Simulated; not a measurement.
Could InGaAs$_{2}$ exist in this structure?

Plane-wave DFT with scalar-relativistic PAW potentials. The crystal relaxes under PBE to R3m with a = 4.221 Å, c = 20.741 Å, 26.66 Å³/atom. No spin polarisation. Whether it is the stable form of this composition wasn't checked.

```
In Ga As
1.0
     2.11026    1.21836    6.91359
    -2.11026    1.21836    6.91359
     0.00000   -2.43671    6.91359
In Ga As
1 1 2
Cartesian
  0.0000 0.0000 12.9527
  0.0000 0.0000 2.5896
  0.0000 0.0000 0.1065
  0.0000 0.0000 10.2773
```

**Question.** Test it against the elements, against displacements at the zone centre and against strain.

**Answer.**
- Energy over the elements: -0.269 eV/atom (PBE, standard states in the same functional, gases uncorrected)
- Optical modes at Γ: all 9 real, 49 to 233 cm⁻¹ (PBE, no gap at this level, so no LO-TO term)
- Least eigenvalue of the elastic tensor: 21 GPa (PBE, smearing 0.15 eV on a cell relaxed with it; where the run has no gap this value hangs on mesh and smearing)

It passes all three tests. So it is a local minimum against everything tried and bound against the elements. Modes at other wave vectors, other structures and decomposition into other compounds weren't tested here.

Cost: 5 of the runs behind this took 16 s to 14 min of wall time each (median 31 s), on 1 to 2 threads of AMD EPYC 9R45 (Zen 5), where recorded. Of these: PBE phonon run, 9.5 min on 2 threads; PBE elastic-constant run (4 atoms), 14 min on 2 threads. The times give a sense of scale, and aren't a controlled comparison. Some hosts were shared, so the times are rough. The program was a development build.
